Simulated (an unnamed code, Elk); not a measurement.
**LiPb (Pm-3m): two all-electron programs compared**

```xyz
2
Lattice="3.5220 0.0000 0.0000 0.0000 3.5220 0.0000 0.0000 0.0000 3.5220" Properties=species:S:1:pos:R:3 pbc="T T T"
Li    1.7610    1.7610    1.7610
Pb    0.0000    0.0000    0.0000
```

Cell and positions are as listed in the database, not relaxed. Both programs use LDA, scalar-relativistic bands, a 8×8×8 mesh for the density and a 12×12×12 mesh for the levels. Elk 11.2.3 with local patches: APW+lo, RKmax 7.5, extra and conduction local orbitals on the fine mesh. The unnamed code: LAPW with a basis error target of 1 meV/atom.

Question: How do the interband spectra along x compare, as means of ε₂ over windows of 3 eV (independent particles; Gaussian lines of σ = 0.15 eV in the unnamed code, Lorentzian lines of half width 0.14 eV in Elk)?

Answer: 

```tsv
window (eV)	Elk	unnamed code	unnamed code/Elk
3 to 6	4.41	4.68	1.06
6 to 9	1.32	1.27	0.97
9 to 12	0.60	0.56	0.93
12 to 15	0.30	0.30	0.99
15 to 18	0.25	0.24	0.95
18 to 21	0.36	0.36	1.01
21 to 24	0.26	0.25	0.97
```

Lorentzian tails move some weight between windows, most of all next to a gap or a strong peak.

Caveats: no spin-orbit coupling on heavy atoms; these sums move with the mesh, by several per cent and more for small sheets; Fermi surface not resolved by the mesh.

Wall-clock with 2 atoms in the input: LDA band structure in the unnamed code, 44 s, on one thread of Intel Xeon Platinum 8375C (Ice Lake). The hosts were shared, and the unnamed code was a development build.
